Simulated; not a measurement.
Space group Pm-3m (No. 221). a = 3.803 Å, b = 3.803 Å, c = 3.803 Å, α = 90.00°, β = 90.00°, γ = 90.00°
```tsv
atom	site	symmetry	x	y	z
Y	1b	m-3m	0.5000	0.5000	0.5000
Tl	1a	m-3m	0.0000	0.0000	0.0000
```

Equation of state of this YTl structure (not necessarily the ground state), with shape and atoms relaxed at each volume where symmetry leaves them free. It has no gap at any of these volumes. The calculation used DFT PBE, scalar-relativistic, plane waves, PAW.

Cutoff 420 eV; k points 12×12×12 on the computed 2-atom cell (Γ-centred); Gaussian smearing, width 0.10 eV; no spin polarisation.

```json
{"V (Å³/atom)": "24.193", "E − E(largest V) (meV/atom)": "44.80", "P (GPa)": "9.31"}
{"V (Å³/atom)": "25.018", "E − E(largest V) (meV/atom)": "5.04", "P (GPa)": "6.33"}
{"V (Å³/atom)": "25.843", "E − E(largest V) (meV/atom)": "-20.78", "P (GPa)": "3.86"}
{"V (Å³/atom)": "26.667", "E − E(largest V) (meV/atom)": "-35.11", "P (GPa)": "1.78"}
{"V (Å³/atom)": "27.492", "E − E(largest V) (meV/atom)": "-39.53", "P (GPa)": "0.00"}
{"V (Å³/atom)": "28.317", "E − E(largest V) (meV/atom)": "-35.41", "P (GPa)": "-1.51"}
{"V (Å³/atom)": "29.142", "E − E(largest V) (meV/atom)": "-24.13", "P (GPa)": "-2.78"}
{"V (Å³/atom)": "30.241", "E − E(largest V) (meV/atom)": "0.00", "P (GPa)": "-4.18"}
```

Question: Fit a third-order Birch–Murnaghan equation to E(V).

Answer: V0 = 27.48 Å³/atom, B0 = 54 GPa, B0' = 4.4.

Spin-orbit coupling is left out, which matters for the bands of heavy elements.

Wall times with 2 atoms in the input, where recorded: PBE single point (7 runs), 3.7 to 4.5 s each; PBE cell relaxation, 23 s. They ran on one thread of Arm Neoverse V1. Launch command: `dft run input.yaml --threads 1 --pin off --max-ram 2560MiB --backend cpu --events-out ev --progress --plain --runs-dir out`. The times give a sense of scale, and aren't a controlled comparison. The hosts were shared, and the program was a development build.
